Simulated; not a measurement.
# AlN: B interstitial

Computed with DFT PBE, scalar-relativistic, plane waves, PAW. Run with 420 eV cutoff, 2×2×2 k-mesh, shifted by half a step, Gaussian smearing of 0.01 eV, collinear spin in charge 0, +2 alone.

Host crystal, relaxed:

```yaml
crystal:
  lattice:
    - [0.00000, 2.20159, 2.20159]
    - [2.20159, 0.00000, 2.20159]
    - [2.20159, 2.20159, 0.00000]
  atoms:
    - { symbol: Al, position: [0.00000, 0.00000, 0.00000] }
    - { symbol: N, position: [0.75000, 0.75000, 0.75000] }
```

Supercell of 32 atoms, rows in host cell vectors: 1 1 -3; -3 1 1; 1 1 1. Atoms relax at the host's cell, keeping the symmetry that the supercell leaves at the site. The cell is small, so energies carry finite-size errors of tenths of an eV. The host's Kohn–Sham gap is 3.31 eV. Atoms are taken from and returned to the elements' standard states. Charged cells are corrected for image charges with the computed static dielectric tensor (mean 8.7) and aligned with the host's potential at far atoms (alignment terms reach 0.15 eV; the program doubts the alignment in some charges, where it is up to 0.13 eV). No band-filling term is added, and the Fermi level counts from the host's valence band top.

Defect: B interstitial at (0.250, 0.250, 0.250) of the host cell.

Q: What is the formation energy of the neutral defect?

A: 9.93 eV.

Q: Does the neutral defect carry a moment, and how do its surroundings relax?

A: It changes the cell's moment by 1.00 μB. The nearest neighbours before are 4 Al at 1.91 Å, 6 N at 2.20 Å; after relaxation the atoms near the site are 4 Al at 2.02 Å, 6 N at 2.28 Å; the largest move is 0.11 Å.

Q: Charges +3, +2, +1, 0 were computed. Which is stable where in the gap?

A: Among the charges computed the stable one is +3 at the valence band top, changing to +2 at 1.24 eV, changing to +1 at 1.40 eV. In charge 0 the extra carrier would gain by moving to a band edge of the host, so it isn't bound in the gap. In charge 0 the cell has partly filled bands: a level of the defect may be part filled, the carrier may sit in the host's bands, or levels may cross between the k points, so transitions that involve it are doubtful. Other sites of the defect weren't tried. Levels between neighbouring charges: (+3/+2) 1.24 eV, (+2/+1) 1.40 eV, (+1/0) 3.55 eV.

Time and hardware: 8 of the runs behind this took 0.82 to 40 s of wall time each (median 8.5 s), on 1 to 8 threads of AMD EPYC 9R45 (Zen 5), where recorded. Among them: PBE single point (32 atoms), 1.1 s on 4 threads; PBE relaxation (4 runs, 33 atoms), 13 to 40 s each on 4 threads. Launch command of the longest: `dft run input.yaml --threads 4 --pin off --max-ram 6144MiB --backend cpu --events-out ev --progress --plain --runs-dir out`. The times give a sense of scale, and aren't a controlled comparison. Some machines were shared with other jobs. The program was a development build.
